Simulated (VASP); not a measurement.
Runs of VASP 6.6.1 on PdPt. The cell holds a slab with vacuum, 6 atoms: a = 2.767 Å, b = 2.767 Å, c = 26.401 Å, α = 90.00°, β = 90.00°, γ = 120.00°. 

```csv
task,level,potentials or basis,cell,cutoff (eV),smearing,atoms held fixed (from 0),gap on the mesh (eV),largest force (eV/Å)
atomic charges,PBE+MBD,"VASP PAW PBE potentials, release 64 (Pt_GW, Pd_GW)","the (0 0 1) slab of PdPt, cut from the database cell, not relaxed",550,gaussian 0.05 eV,-,none,0.28
single point,PBE,"VASP PAW PBE potentials, release 64 (Pt, Pd)","the (0 0 1) slab of PdPt, cut from the database cell, not relaxed",520,fermi-dirac 0.05 eV,-,none,(a)
relaxation of the atoms,PBE+D3,"VASP PAW PBE potentials, release 64 (Pt, Pd)","atoms relaxed from: the (0 0 1) slab of PdPt, cut from the database cell, not relaxed",520,gaussian 0.05 eV,"[0, 3, 1]",none,-
relaxation of the atoms,PBEsol,"VASP PAW PBE potentials, release 64 (Pt, Pd)","atoms relaxed from: the (0 0 1) slab of PdPt, cut from the database cell, not relaxed",520,gaussian 0.05 eV,"[0, 3, 1]",none,-
```

Alike in all rows: no spin polarisation; k mesh 11 × 11 × 1.

Question: Estimate the missing entries.

Answer: (a) 0.23.

Caveats: the PAW data sets were made with another functional, which shifts forces and pressure a little (some runs).

A k mesh can miss the band edges, and the runs leave out spin-orbit coupling on Pd, Pt.

A gap of «none» marks a metal or a gap under the smearing width.

Run times: 4 timed runs behind this (inputs of 6 atoms) took 2.7 to 14 min of wall time each, on one MPI rank of Intel Xeon 6975P-C (Granite Rapids). Of these: PBE single point, 2.7 min; PBEsol relaxation, 12 min; PBE+D3 relaxation, 14 min. Launch command: `mpirun -np 1 vasp_std > vasp.out`. This isn't a like-for-like benchmark. The hosts were shared with other jobs, which can slow a run.
